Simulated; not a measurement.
## A family in space group P6_3/mmc

Method: DFT, PBE, all-electron LAPW, scalar-relativistic.

All cells have space group P6_3/mmc and are held fixed (conventional cell and sites). Prototypes and MP cells are computed structures that needn't be known or stable phases of these compounds. Gaps are the smallest over the k mesh and a high-symmetry path; Bader charges come from PAW runs of the same cells. Semilocal functionals give too small gaps and can close them; gaps under 0.4 eV may also close off the mesh. Rows with a moment start ferromagnetic; other orders may lie lower, and can open a gap.

CoS: a = 3.38 Å, b = 3.38 Å, c = 5.15 Å, α = 90.00°, β = 90.00°, γ = 120.00°; Co 2a (0.000 0.000 0.000), S 2c (0.333 0.667 0.250); 12×12×7 mesh, smearing 0.08 eV, COD 1011037, reported, may be off
NiS: a = 3.43 Å, b = 3.43 Å, c = 5.34 Å, α = 90.00°, β = 90.00°, γ = 120.00°; Ni 2a (0.000 0.000 0.000), S 2c (0.333 0.667 0.250); 14×14×8 mesh, smearing 0.03 eV, COD 1538654, reported, may be off
VS: a = 3.34 Å, b = 3.34 Å, c = 5.79 Å, α = 90.00°, β = 90.00°, γ = 120.00°; V 2a (0.000 0.000 0.000), S 2c (0.333 0.667 0.250); 13×13×7 mesh, smearing 0.05 eV, COD 1010579, reported, may be off

| compound | P (GPa) | gap (eV) | Bader charges (e) |
| --- | --- | --- | --- |
| CoS | -3.0 | none | Co +0.61, S -0.61 |
| NiS | -1.7 | none | Ni +0.57, S -0.57 |

**Question.** Predict the row of VS (spin-polarised from parallel starts).

**Answer.** P (GPa): -3.8, gap (eV): none, Bader charges (e): V +1.23, S -1.23.

Run times: 6 timed runs behind this (inputs of 4 atoms) needed 50 s to 4.4 min of wall time each (median 2.2 min), on one thread (processor not recorded). The program was a development build.
